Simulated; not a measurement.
# InAs (Fm-3m): reference runs

How does InAs come out in PBE? The cell is run as given and disturbed.

Everything below comes from runs of the program. Logs are shortened: lines on timing, memory, paths and dates and some standing lists are left out, and cuts for length are marked.

## (1) Starting point

Symmetry: Fm-3m, No. 225, cubic system. Conventional cell: a = 5.755 Å, b = 5.755 Å, c = 5.755 Å, α = 90.00°, β = 90.00°, γ = 90.00°. In (site symmetry m-3m) is surrounded by 6 As at 2.88 Å. As (site symmetry m-3m) is surrounded by 6 In at 2.88 Å.

Measurements of this composition are mostly on another form, of space group No. 216.

## (2) Single point, PBE

The input, input.yaml:

```yaml
crystal:
  lattice:
    - [0.0, 2.877304, 2.877304]
    - [2.877304, 0.0, 2.877304]
    - [2.877304, 2.877304, 0.0]
  atoms:
    - { symbol: In, position: [0.5, 0.5, 0.5] }
    - { symbol: As, position: [0.0, 0.0, 0.0] }
hamiltonian:
  xc: pbe
  pseudopotentials: { kind: paw }
kpoints:
  mp_grid: { grid: [8, 8, 8] }
scf:
  occupations: { method: fermi_dirac, width: 0.05 }
output:
  forces: true
  stress: true
  eigenvalues: true
```

Potentials or basis: built-in PAW.

The run is started by

```console
dft run input.yaml --threads 2 --pin off --max-ram 5120MiB --backend cpu --events-out ev --progress --plain --runs-dir out
```

The program printed:

```text
Warning: RAYON_NUM_THREADS=2 ignored (pool sized by the plan → 2); use --threads N
Engine: dft, x86_64-unknown-linux-gnu
Pseudopotentials: kind: paw
Pseudopotential: In, paw, valence charge 13, recommended cutoff 420 eV (normal), In.paw
Pseudopotential: As, paw, valence charge 15, recommended cutoff 420 eV (normal), As.paw
Functional definition: PBE
  parameter kappa = 0.804
  parameter beta = 0.06672455060314922
  exchange = pbe_x(kappa = kappa, mu = beta*pi^2/3)
  correlation = pbe_c(beta = beta)
Crystal: 2 atoms, lattice volume = 47.642 Å³
Basis set: ecut = 420 eV, 941 PW (Γ), exchange–correlation on 60×60×60 points (8 copies of the dense FFT grid, shifted against one another)
Bands: 18, of which v1, the nominal top of the filled ones, is band 14 counted from 1 (13 counted from 0)
Symmetry: 48 space group operations
Space group: Fm-3m (ITA 225), of the structure as read, at distance tolerance 3.6e-5 Å
k-points: 29 of 512
Non-local potential: In, projectors of the file, l = 0: 2, l = 1: 2, l = 2: 2, l = 3: 2
Non-local potential: As, projectors of the file, l = 0: 2, l = 1: 2, l = 2: 3, l = 3: 1
PAW form: soft (Blöchl's): semilocal exchange-correlation on the pseudo side does not see the compensation charge
PAW one-centre angular grid: In, 590 points (default); XC on 64 Gauss nodes
PAW one-centre angular grid: As, 590 points (default); XC on 64 Gauss nodes
Initial density: superposition of atomic densities (neutral atoms: chi_scale 0, normalization atom), corrected by the library's trained network
Initial wavefunctions: pseudopotential atomic-orbital guess
Functional: x = pbe(κ = 0.804, μ = 0.2195149727645171), c = pbe(β = 0.06672455060314922)
SCF iter   1: F=—  HF=-10454.072574 eV  |F-HF|=—  |Δ(HF+E_count)|=         —  Δρ=2.99e-3  dr2=9.31e-3  ethr=1.77e-3  ⟨swp⟩=5.9  Hψ=2513  notcnv=0
preconditioner: auto → none  [insulator: Δε(μ)=0.119 eV  Ē_g=14.667 eV  σ=0.050 eV  W_gap=0.52  n_scr=14 (ndim 8)  ℏωp=22.8 eV  f_vac=0.001  D(μ)=1.24/eV (n_scr^D=8)  ε∞_Penn≈3.4]
SCF iter   2: F=—  HF=-10454.068969 eV  |F-HF|=—  |Δ(HF+E_count)|=   3.61e-3  Δρ=1.17e-3  dr2=7.30e-4  ethr=3.33e-5  ⟨swp⟩=2.4  Hψ=1053  notcnv=0
SCF iter   3: F=—  HF=-10454.068721 eV  |F-HF|=—  |Δ(HF+E_count)|=   2.47e-4  Δρ=3.77e-4  dr2=6.47e-5  ethr=2.61e-6  ⟨swp⟩=2.2  Hψ=831  notcnv=0
SCF iter   4: F=—  HF=-10454.068737 eV  |F-HF|=—  |Δ(HF+E_count)|=   1.58e-5  Δρ=1.03e-4  dr2=3.45e-6  ethr=2.31e-7  ⟨swp⟩=2.9  Hψ=807  notcnv=0
SCF iter   5: F=—  HF=-10454.068740 eV  |F-HF|=—  |Δ(HF+E_count)|=   2.81e-6  Δρ=3.73e-5  dr2=4.84e-7  ethr=1.23e-8  ⟨swp⟩=2.0  Hψ=921  notcnv=0
SCF iter   6: F=-10454.068740 eV  HF=-10454.068740 eV  |F-HF|=3.12e-8  |Δ(HF+E_count)|=   5.65e-7  Δρ=7.76e-6  dr2=2.52e-8  ethr=3.57e-10  ⟨swp⟩=5.6  Hψ=2113  notcnv=0
SCF 1 converged in 6 iterations: F = -10454.068740 eV  dr2 = 2.52e-8
SCF converged after 6 iterations
Free energy (F): -10454.068740 eV
Harris-Foulkes:  -10454.068740 eV  (|F-HF|=3.12e-8)
Internal energy: -10454.057132 eV  (E = F + TS)
E sigma→0 (E₀):  -10454.062936 eV
Entropy (-TS):   -0.011609 eV (-5.804 meV/atom)
Fermi energy:    9.818798 eV
--- Per-component energies (eV) ---
  E_band       = -257.526070
  E_kinetic    = 344.794696
  E_local      = -2788.995817  (includes V_loc(G=0)·N_el)
  E_nonlocal   = -303.706594
  E_hartree    = 1369.443603
  E_xc         = -294.298432
  E_vxc        = -178.247611  (∫ρ·V_xc dr)
  E_paw        = -5989.460474  (= ΣΔE_a)
  E_vpaw       = -70.267698  (= ΣTr[D̂ρ^β])
  E_aug_tail   = 0.000034  (compensation charges beyond the density's cutoff)
  E_ewald      = -2791.834149
  E_smearing   = -0.011609  (= −TS)
  E_closure    = -0.000000  (closes the sum)
  Σ components = -10454.068740   (vs F -10454.068740, Δ=0.00e0)
--- Forces (eV/Å), atoms counted from 1 ---
  atom   1  In     0.00000000    -0.00000000     0.00000000
  atom   2  As    -0.00000000     0.00000000     0.00000000
  max |Σ_I F_I| component: 4.33e-29 eV/Å
--- Stress (GPa, compression-positive) ---
       -0.060206      -0.000000       0.000000
       -0.000000      -0.060206       0.000000
        0.000000       0.000000      -0.060206
  P = ⅓ Tr σ = -0.0602 GPa (-0.602 kbar)
--- Band table (eV; the first three rows and the last of 29) ---
  k-point 0: bands = ["-25.3362", "-25.3362", "-25.3304", "-25.3304", "-25.3304", "-4.4913", "-4.4913", "-4.4721", "-4.4721", "-4.4721", "-2.2917", "9.1458", "9.6076", "9.6076", "9.6076", "17.0082", "17.0082", "17.0082"]
  k-point 1: bands = ["-25.3362", "-25.3362", "-25.3303", "-25.3303", "-25.3303", "-4.4976", "-4.4976", "-4.4723", "-4.4652", "-4.4652", "-2.1243", "7.4371", "9.6349", "9.6349", "11.0443", "15.7875", "16.0792", "16.0792"]
  k-point 2: bands = ["-25.3361", "-25.3361", "-25.3302", "-25.3300", "-25.3300", "-4.5156", "-4.5156", "-4.4740", "-4.4459", "-4.4459", "-1.6499", "5.5538", "9.7321", "9.7321", "11.9387", "14.6050", "14.6050", "14.8290"]
  k-point 28: bands = ["-25.3364", "-25.3357", "-25.3299", "-25.3299", "-25.3290", "-4.6844", "-4.5000", "-4.4547", "-4.4547", "-4.3940", "0.2431", "5.0804", "6.1222", "6.1222", "11.9940", "13.8949", "16.6432", "16.6432"]
```

Run time: 0.89 s. Hardware: 2 threads of Intel Xeon 6975P-C (Granite Rapids), shared host; peak memory 0.39 GiB.

What came out:

- Free energy: -10454.0687 eV
- Pressure: -0.1 GPa
- Band gap on the k mesh: none (metal or under the smearing width)

Levels at points of the mesh, in eV from the Fermi level:
```csv
k point,band 10,band 11,band 12,band 13,band 14,band 15,band 16,band 17,band 18
"(0.00, 0.00, 0.00)",-14.29,-12.11,-0.67,-0.21,-0.21,-0.21,7.19,7.19,7.19
"(0.00, 0.00, -0.50)",-14.24,-10.45,-6.50,0.17,0.17,2.12,3.28,3.28,4.39
"(0.00, -0.50, -0.50)",-14.21,-9.58,-4.70,-2.93,-2.23,-2.23,3.88,9.18,9.18
```

## (3) Single point, PBE (atoms moved at random, drawn with an rms of 0.05 Å)

Changes to input.yaml since step 2:

```diff
@@ -6,4 +6,4 @@
   atoms:
-    - { symbol: In, position: [0.5, 0.5, 0.5] }
-    - { symbol: As, position: [0.0, 0.0, 0.0] }
+    - { symbol: In, position: [0.509255, 0.506849, 0.491169] }
+    - { symbol: As, position: [0.014431, 0.000441, -0.003208] }
 hamiltonian:
```

Potentials or basis: built-in PAW.

The run is started by

```console
dft run input.yaml --threads 2 --pin off --max-ram 5120MiB --backend cpu --events-out ev --progress --plain --runs-dir out
```

The program printed:

```text
Warning: RAYON_NUM_THREADS=2 ignored (pool sized by the plan → 2); use --threads N
Engine: dft, x86_64-unknown-linux-gnu
Pseudopotentials: kind: paw
Pseudopotential: In, paw, valence charge 13, recommended cutoff 420 eV (normal), In.paw
Pseudopotential: As, paw, valence charge 15, recommended cutoff 420 eV (normal), As.paw
Functional definition: PBE
  parameter kappa = 0.804
  parameter beta = 0.06672455060314922
  exchange = pbe_x(kappa = kappa, mu = beta*pi^2/3)
  correlation = pbe_c(beta = beta)
Crystal: 2 atoms, lattice volume = 47.642 Å³
Basis set: ecut = 420 eV, 941 PW (Γ), exchange–correlation on 60×60×60 points (8 copies of the dense FFT grid, shifted against one another)
Bands: 18, of which v1, the nominal top of the filled ones, is band 14 counted from 1 (13 counted from 0)
Symmetry: 1 space group operations
Space group: P1 (ITA 1), of the structure as read, at distance tolerance 3.6e-5 Å
k-points: 260 of 512 (time reversal used)
Non-local potential: In, projectors of the file, l = 0: 2, l = 1: 2, l = 2: 2, l = 3: 2
Non-local potential: As, projectors of the file, l = 0: 2, l = 1: 2, l = 2: 3, l = 3: 1
PAW form: soft (Blöchl's): semilocal exchange-correlation on the pseudo side does not see the compensation charge
PAW one-centre angular grid: In, 590 points (default); XC on 64 Gauss nodes
PAW one-centre angular grid: As, 590 points (default); XC on 64 Gauss nodes
Initial density: superposition of atomic densities (neutral atoms: chi_scale 0, normalization atom), corrected by the library's trained network
Initial wavefunctions: pseudopotential atomic-orbital guess
Functional: x = pbe(κ = 0.804, μ = 0.2195149727645171), c = pbe(β = 0.06672455060314922)
SCF iter   1: F=—  HF=-10454.071538 eV  |F-HF|=—  |Δ(HF+E_count)|=         —  Δρ=2.98e-3  dr2=9.27e-3  ethr=1.77e-3  ⟨swp⟩=6.0  Hψ=22638  notcnv=0
preconditioner: auto → none  [insulator: Δε(μ)=0.116 eV  Ē_g=14.667 eV  σ=0.050 eV  W_gap=0.51  n_scr=14 (ndim 8)  ℏωp=22.8 eV  f_vac=0.002  D(μ)=1.25/eV (n_scr^D=8)  ε∞_Penn≈3.4]
SCF iter   2: F=—  HF=-10454.067936 eV  |F-HF|=—  |Δ(HF+E_count)|=   3.60e-3  Δρ=1.19e-3  dr2=7.54e-4  ethr=3.31e-5  ⟨swp⟩=2.6  Hψ=9662  notcnv=0
SCF iter   3: F=—  HF=-10454.067679 eV  |F-HF|=—  |Δ(HF+E_count)|=   2.57e-4  Δρ=3.79e-4  dr2=6.56e-5  ethr=2.69e-6  ⟨swp⟩=2.1  Hψ=7194  notcnv=0
SCF iter   4: F=—  HF=-10454.067703 eV  |F-HF|=—  |Δ(HF+E_count)|=   2.36e-5  Δρ=1.03e-4  dr2=3.51e-6  ethr=2.34e-7  ⟨swp⟩=3.0  Hψ=7563  notcnv=0
SCF iter   5: F=—  HF=-10454.067705 eV  |F-HF|=—  |Δ(HF+E_count)|=   2.69e-6  Δρ=3.80e-5  dr2=4.98e-7  ethr=1.25e-8  ⟨swp⟩=2.0  Hψ=8298  notcnv=0
SCF iter   6: F=-10454.067706 eV  HF=-10454.067706 eV  |F-HF|=3.33e-8  |Δ(HF+E_count)|=   6.29e-7  Δρ=7.85e-6  dr2=2.57e-8  ethr=3.57e-10  ⟨swp⟩=5.9  Hψ=18750  notcnv=0
SCF 1 converged in 6 iterations: F = -10454.067706 eV  dr2 = 2.57e-8
SCF converged after 6 iterations
Free energy (F): -10454.067706 eV
Harris-Foulkes:  -10454.067706 eV  (|F-HF|=3.33e-8)
Internal energy: -10454.056017 eV  (E = F + TS)
E sigma→0 (E₀):  -10454.061862 eV
Entropy (-TS):   -0.011688 eV (-5.844 meV/atom)
Fermi energy:    9.818462 eV
--- Per-component energies (eV) ---
  E_band       = -257.526619
  E_kinetic    = 344.802648
  E_local      = -2789.242374  (includes V_loc(G=0)·N_el)
  E_nonlocal   = -303.705023
  E_hartree    = 1369.564744
  E_xc         = -294.300377
  E_vxc        = -178.250362  (∫ρ·V_xc dr)
  E_paw        = -5989.462922  (= ΣΔE_a)
  E_vpaw       = -70.270900  (= ΣTr[D̂ρ^β])
  E_aug_tail   = 0.000034  (compensation charges beyond the density's cutoff)
  E_ewald      = -2791.712748
  E_smearing   = -0.011688  (= −TS)
  E_closure    = 0.000000  (closes the sum)
  Σ components = -10454.067706   (vs F -10454.067706, Δ=0.00e0)
--- Forces (eV/Å), atoms counted from 1 ---
  atom   1  In    -0.00471675     0.06553769    -0.00740331
  atom   2  As     0.00471680    -0.06553822     0.00740333
  max |Σ_I F_I| component: 5.25e-7 eV/Å
--- Stress (GPa, compression-positive) ---
       -0.071800       0.000834      -0.000095
        0.000834       0.023196       0.001309
       -0.000095       0.001309      -0.071062
  P = ⅓ Tr σ = -0.0399 GPa (-0.399 kbar)
--- Band table (eV; the first three rows and the last of 260) ---
  k-point 0: bands = ["-25.3355", "-25.3355", "-25.3296", "-25.3296", "-25.3296", "-4.4924", "-4.4918", "-4.4728", "-4.4728", "-4.4726", "-2.2922", "9.1462", "9.6069", "9.6088", "9.6089", "16.9747", "16.9757", "17.0079"]
  k-point 1: bands = ["-25.3354", "-25.3354", "-25.3295", "-25.3295", "-25.3295", "-4.4987", "-4.4982", "-4.4730", "-4.4659", "-4.4658", "-2.1247", "7.4377", "9.6345", "9.6361", "11.0445", "15.7824", "16.0741", "16.0839"]
  k-point 2: bands = ["-25.3353", "-25.3353", "-25.3294", "-25.3292", "-25.3292", "-4.5167", "-4.5161", "-4.4747", "-4.4467", "-4.4466", "-1.6502", "5.5543", "9.7308", "9.7327", "11.9382", "14.6040", "14.6085", "14.8286"]
  k-point 259: bands = ["-25.3351", "-25.3351", "-25.3292", "-25.3288", "-25.3288", "-4.5431", "-4.5424", "-4.4788", "-4.4182", "-4.4182", "-0.6336", "3.3156", "9.9831", "9.9859", "11.9427", "13.0986", "13.1016", "14.2135"]
```

Run time: 6.5 s. Hardware: 2 threads of Intel Xeon 6975P-C (Granite Rapids), shared host; peak memory 0.57 GiB.

What came out:

* Free energy: -10454.0677 eV
* Pressure: 0.0 GPa
* Largest force: 0.066 eV/Å
* Band gap on the k mesh: none (metal or under the smearing width)

Forces in eV/Å, atoms in the order of the input:
```
In  -0.005  0.066 -0.007
As   0.005 -0.066  0.007
```

Stress tensor (GPa, compression positive):
```
-0.07  0.00  0.00
 0.00  0.02  0.00
 0.00  0.00 -0.07
```
